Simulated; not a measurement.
**ZrIr: a sweep of the smearing**

An exercise on one series of results from a longer session: the logs are not shown, and one member is left open.

Program: an electronic-structure code. Level of theory: DFT, PBE, all-electron LAPW, scalar-relativistic. These are calculated values, not measurements.

## The system as given

It takes space group Pm-3m (No. 221, cubic). The conventional cell has a = 3.318 Å, b = 3.318 Å, c = 3.318 Å, α = 90.00°, β = 90.00°, γ = 90.00°. Zr (site symmetry m-3m) has 8 Ir at 2.87 Å as nearest neighbours. Ir (site symmetry m-3m) is surrounded by 8 Zr at 2.87 Å.

Coordinates:

```cif
data_structure
_symmetry_space_group_name_H-M 'Pm-3m'
_symmetry_Int_Tables_number 221
_cell_length_a 3.3180
_cell_length_b 3.3180
_cell_length_c 3.3180
_cell_angle_alpha 90.000
_cell_angle_beta 90.000
_cell_angle_gamma 90.000
_cell_volume 36.53
loop_
_atom_site_label
_atom_site_type_symbol
_atom_site_symmetry_multiplicity
_atom_site_Wyckoff_symbol
_atom_site_fract_x
_atom_site_fract_y
_atom_site_fract_z
_atom_site_occupancy
Zr1 Zr 1 b 0.50000 0.50000 0.50000 1
Ir1 Ir 1 a 0.00000 0.00000 0.00000 1
```

The file gives the conventional cell by its symmetry; the runs use the cell typed in the input.

The geometry is a database entry used as it stands. It may stem from high pressure or temperature, or be incomplete, so it serves as a test cell.

Atoms are numbered in the order of the input: Zr1, Ir2.

Set-up of the first run:

input.yaml reads:

```yaml
crystal:
  lattice:
    - [3.318, 0.0, 0.0]
    - [0.0, 3.318, 0.0]
    - [0.0, 0.0, 3.318]
  atoms:
    - { symbol: Zr, position: [0.5, 0.5, 0.5] }
    - { symbol: Ir, position: [0.0, 0.0, 0.0] }
kpoints:
  mp_grid: { grid: [10, 10, 10] }
scf:
  occupations: { method: methfessel_paxton, width: 0.2 }
hamiltonian:
  xc: pbe
  pseudopotentials: { kind: all_electron, lapw: { basis_error: 0.00025 } }
output:
  forces: true
  stress: true
  eigenvalues: true
```

On the command line:

```bash
> dft run input.yaml --threads 1 --pin off --max-ram 2048MiB --backend cpu --events-out ev --progress --plain --runs-dir out
```

Among the steps run: With Methfessel–Paxton smearing of 0.2 eV; With cold smearing of 0.15 eV; With Fermi–Dirac smearing of 0.28 eV; With Gaussian smearing of 0.2 eV; With tetrahedron filling.

One table of the session follows, with a row left open; its other results are not shown here.

It belongs to the step «The sweep in one table». 

| smearing | energy from the first row (meV/atom) |
| --- | --- |
| Methfessel–Paxton smearing of 0.2 eV | 0.00 |
| cold smearing of 0.15 eV | -0.66 |
| Fermi–Dirac smearing of 0.28 eV | -5.72 |
| Gaussian smearing of 0.2 eV | -0.74 |
| tetrahedron filling | ? |

Q: Estimate the row for tetrahedron filling from the others.

As computed: energy from the first row (meV/atom): 1.20. In the column «energy from the first row (meV/atom)» it is the highest.

Energies are those extrapolated to zero smearing.

Limits of these values: Warnings in the runs' records: band table not solved further, tetrahedron derivatives may miss energy slope.

Cost: 5 timed runs behind this (inputs of 2 atoms) took 33 to 37 s of wall time each (median 35 s), on one thread of Arm Neoverse V1. The hosts were shared with other jobs. The program was a development build.
